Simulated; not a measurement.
# YbSe across functionals

```
Yb Se
1.0
     0.00000    2.93350    2.93350
     2.93350    0.00000    2.93350
     2.93350    2.93350    0.00000
Yb Se
1 1
Direct
  0.00000 0.00000 0.00000
  0.50000 0.50000 0.50000
```

Atoms are numbered in the order listed.

The cell is COD entry 1010894, as deposited and not checked against the literature; nothing was relaxed. It is an old determination, and later ones may differ.

Semilocal functionals without a Hubbard term describe localised f shells poorly; where the shell is localised, the real material differs.

Spin–orbit coupling is left out, though it moves levels of the heavy atoms by tenths of an eV or more.

One fixed cell is solved with several functionals by PAW (frozen-core files), scalar-relativistically. A positive pressure means that the functional wants a larger cell.

The PAW files were made with PBE; their cores are remade for each functional.

Sampling and basis: a Γ-centred 11×11×11 k mesh, Fermi–Dirac smearing of 0.08 eV, cutoff 420 eV, no spin polarisation.

| setting | P (GPa) | lowest level at Γ above −25 eV, from the valence-band top or, without a gap, the Fermi level (eV) |
| --- | --- | --- |
| PBE | ? | -24.11 |
| LDA | -5.82 | -24.04 |
| PBEsol | ? | -24.06 |

Question: Give the missing entry: row "PBEsol", column "P (GPa)".

Answer: -3.60.

Question: Give the missing entry: row "PBE", column "P (GPa)".

Answer: -0.31.

Cost: 3 timed runs behind this (inputs of 2 atoms) took 9 to 12 s of wall time each, on one thread of Intel Xeon Platinum 8259CL (Skylake/Cascade Lake), where recorded. Some hosts were shared, and the program was a development build.
